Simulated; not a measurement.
Si3N4 with oxygen replacing N — gradients around a point defect

Defect: oxygen replacing N, cell charge +1, 56 atoms; a supercell of Si3N4 (space group P31c) built from a Materials Project structure (computed, not necessarily an observed phase), with all atoms left at the host's positions.

Space group P3 (No. 143); a = 7.7522, c = 11.2377 Å, γ = 120.00°.

```csv
site,Wyckoff,site symmetry,x,y,z
Si1,3d,1,0.0818,0.5696,0.0982
Si2,3d,1,0.0818,0.5696,0.5982
Si5,3d,1,0.9138,0.1672,0.4942
Si6,3d,1,0.9138,0.1672,0.9942
Si7,3d,1,0.5696,0.0818,0.3482
Si8,3d,1,0.5696,0.0818,0.8482
Si9,3d,1,0.0862,0.2534,0.2442
Si10,3d,1,0.0862,0.2534,0.7442
N25,3d,1,0.3445,0.3900,0.2345
N26,3d,1,0.3445,0.3900,0.7345
N29,3d,1,0.3900,0.3445,0.4845
N30,3d,1,0.3900,0.3445,0.9845
N33,1a,3..,0.0000,0.0000,0.4945
N34,1a,3..,0.0000,0.0000,0.9945
N35,3d,1,0.9964,0.3147,0.3674
N36,3d,1,0.9964,0.3147,0.8674
N37,1a,3..,0.0000,0.0000,0.2445
N38,1a,3..,0.0000,0.0000,0.7445
O,1c,3..,0.6667,0.3333,0.3204
N40,1c,3..,0.6667,0.3333,0.8204
N41,3d,1,0.6816,0.6853,0.1174
N42,3d,1,0.6816,0.6853,0.6174
N47,1b,3..,0.3333,0.6667,0.0704
N48,1b,3..,0.3333,0.6667,0.5704
```

One atom of each set is listed.

Level of theory: DFT, PBE, plane waves and PAW, scalar-relativistic, 420 eV cutoff, Γ-centred 3×3×2 k-points, Fermi–Dirac smearing 0.01 eV, cell charge +1.

Conventions: |V_zz| ≥ |V_yy| ≥ |V_xx|, η = (V_xx − V_yy)/V_zz, C_Q = eQV_zz/h.

Moments used: Q(17O) = -25.58 mb; Q(14N) = 20.44 mb. A dash for C_Q marks nuclei without such a moment.

The last gradient column comes from a run on the pure host: its own cell of 28 atoms at the same lattice, PBE, 4×4×5 k-points, atoms as given. Small differences can come from the two k-meshes. Its pressure is 6 GPa.

**Question.** List the sites by distance from the defect with their parameters.

**Answer.** The run is not spin-polarised.

```tsv
site	atoms alike	distance (Å)	V_zz (10²¹ V/m²)	η	C_Q (MHz)	V_zz (η) in the pure host
O	1	0.00	-8.39	0.00	5.19	N -3.79 (0.00)
Si7	3	1.73	4.21	0.37	–	-1.53 (0.90)
N35	3	2.68	-4.11	0.13	-2.03	-4.38 (0.12)
N29	3	2.86	-4.49	0.24	-2.22	-4.53 (0.11)
N25	3	2.91	-4.61	0.37	-2.28	-4.53 (0.11)
Si5	3	3.41	1.30	0.68	–	0.90 (0.69)
N41	3	3.51	-4.22	0.16	-2.09	-4.38 (0.12)
Si9	3	3.70	0.69	0.57	–	0.90 (0.69)
Si1	3	3.75	-1.83	0.83	–	-1.53 (0.90)
Si10	3	5.97	1.11	0.50	–	0.90 (0.69)
N38	1	6.54	-5.40	0.00	-2.67	-5.47 (0.00)
```

The nearest sites are listed, then the nearest (where missing) and the farthest of each element: 11 of 24 sites, with |V_zz| up to 5.62 on the others.

Against the pure host, among the host's own atoms, the gradient tensor moves most on Si7 at 1.73 Å, by 4.91 along its most changed direction (V_zz from -1.53 to 4.21, now along another axis); on N38, the farthest listed (6.54 Å), it moves by 0.07. On Si7 the largest value lies along another axis than in the host, so the two V_zz can't be compared directly.

The impurity has 3 Si at 1.73 Å.

The defect repeats with the cell of 56 atoms, so it feels its images. Si10 and N38 lie about as near to a second image as to the first, so V_zz and η there (zeros too) aren't those beside a lone defect. A uniform background compensates the cell's charge. The cell keeps the host's lattice, and with the defect in it the PBE pressure is 6 GPa (in a charged cell this depends on the convention for the mean potential). The neighbours have not yet relaxed around the defect (largest force 2.9 eV/Å), and relaxing can change the values around it severalfold.

Of two timed runs behind this (inputs of 28 to 56 atoms), the shorter needed 30 s of wall time and the longer 2.6 min, on 1 to 4 threads of Arm Neoverse N1 or Arm Neoverse V1. Launch command of the longer: `dft run input.yaml --threads 1 --pin off --max-ram 3072MiB --backend cpu --events-out ev --progress --plain --runs-dir out`. The machines were shared, so the times are rough. The program was a development build.
